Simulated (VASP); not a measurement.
## Sr2IN: equation of state with PBE

Sr2IN:

```
I Sr N
1.0
     2.00515    1.15767    7.70460
    -2.00515    1.15767    7.70460
     0.00000   -2.31535    7.70460
I Sr N
1 2 1
Direct
  0.00000 0.00000 0.00000
  0.72360 0.72360 0.72360
  0.27640 0.27640 0.27640
  0.50000 0.50000 0.50000
```

```yaml
Program: VASP 6.6.1
Task: equation of state
Functional: PBE
Potentials_or_basis: VASP PAW PBE potentials, release 64 (I, Sr_sv, N)
Cutoff: 520 eV
k_mesh: 8 × 8 × 8
Occupations: fermi-dirac, width 0.05 eV
Spin: no spin polarisation
Further_INCAR_settings: ALGO = Normal; EDIFF = 1e-07; NBANDS = 24
```

* Equilibrium volume: outside the volumes run

Energy against volume, from the lowest point:
| volume (Å³/atom) | energy (meV/atom) |
| --- | --- |
| 25.218 | 475.00 |
| 25.754 | 362.14 |
| 26.291 | 258.98 |
| 26.827 | 164.72 |
| 27.364 | 78.62 |
| 27.900 | 0.00 |

All runs of the series together: 49 min on 1 thread of AMD EPYC 9R45 (Zen 5), with other jobs on the host.

The run has no spin-orbit coupling, so splittings on I are missing.
